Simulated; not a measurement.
Single point on VClO

This is VClO from a database crystal structure, strained and with its atoms moved at random (from COD 2106692).

Level of theory: PBE (all-electron LAPW, scalar relativity, no spin–orbit coupling, point nucleus). Brillouin zone: 2×2×1 (shift 0.5, 0.5, 0.0 mesh steps), Fermi–Dirac smearing of 0.15 eV; a denser mesh would shift the values. For a metal, stress, forces and moments on so few k-points can be far from the converged ones. Spin-polarised from the start moments 3, 3, 0, 0, 0, 0 μB (atoms as listed), with no search for lower states. Labels count atoms in the order given.

```
V Cl O
1.0
     3.85847   -0.04404   -0.06391
    -0.03845    3.52627   -0.07162
    -0.13373   -0.17166    7.59764
V Cl O
2 2 2
Direct
  0.75703 0.52536 0.51561
  0.26081 0.02924 0.28207
  0.76880 0.07276 0.71572
  0.26679 0.53945 0.06639
  0.73174 0.07807 0.34188
  0.23911 0.53321 0.45521
```

Forces (eV/Å): V1 (-0.280, 0.449, -1.397); V2 (-0.598, 0.365, 1.007); Cl3 (0.010, -0.438, 1.004); Cl4 (-0.127, -0.363, -0.045); O5 (0.661, -0.536, -0.520); O6 (0.335, 0.524, -0.049).

Stress xx yy zz yz xz xy in GPa, positive in compression: -1.52 -6.30 3.40 1.12 0.96 0.85.

```yaml
All-electron_free_energy_E_−_TS_its_zero_hangs_on_the_relativistic_scheme_and_nucleus: -80882.675 eV
Pressure: -1.47 GPa
Largest_force: 1.494 eV/Å
Total_moment: 4.00 μB
Absolute_moment: 4.22 μB
```
